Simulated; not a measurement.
All numbers below come from DFT PBE, scalar-relativistic, plane waves, PAW. Settings: cutoff 420 eV, Γ-centred meshes spaced at most about 0.3 Å⁻¹, and about 0.25 Å⁻¹ or finer for metals (2π included), Gaussian smearing. No spin polarisation.

All energies are static (0 K, no zero-point motion).

Question: Order these relaxed structures of Y2Cl3 by energy, lowest first, with the energy over the lowest of them.
A.

```xyz
5
Lattice="-1.7224 1.7224 10.3107 1.7224 -1.7224 10.3107 1.7224 1.7224 -10.3107" Properties=species:S:1:pos:R:3 pbc="T T T"
Y     0.0000    0.0000    8.5165
Y     0.0000    0.0000   12.1048
Cl    0.0000    0.0000    0.0000
Cl    0.0000    0.0000    3.2407
Cl    0.0000    0.0000   17.3806
```

B.

```xyz
5
Lattice="3.6578 0.0000 0.0000 0.0000 3.6578 0.0000 0.0000 0.0000 9.6835" Properties=species:S:1:pos:R:3 pbc="T T T"
Y     1.8289    0.0000    1.9321
Y     0.0000    1.8289    7.7514
Cl    0.0000    1.8289    3.1149
Cl    1.8289    0.0000    6.5686
Cl    1.8289    1.8289    0.0000
```

Answer: B (0 meV/atom), A (17 meV/atom). Forms: B P-4m2; A I4/mmm. Counting Cl atoms around Y (those within 1.25 times the shortest such distance or 1.15 times the sum of covalent radii): B has Y 6; A has Y 8. Both come from invented guesses. The lowest form computed isn't among them: it has space group C2/m (No. 12), 27.7 Å³/atom, is reached from a Materials Project cell and lies 0.34 eV/atom below the best shown.

For metals, differences of a few meV/atom aren't resolved. No dispersion correction is applied, so the spacing and binding between layers, chains or molecules are poorly described (P-4m2, I4/mmm), and this can change margins and order among such cells. In P-4m2, I4/mmm an odd number of electrons in the primitive cell allows no gap without spin; a larger cell or a magnetic state could open one. A magnetic state wasn't ruled out in cells without spin, among them P-4m2, I4/mmm. Cells relaxed within their symmetry can be saddle points. Some types were kept out of the candidates beforehand, so the set may lack a known form.
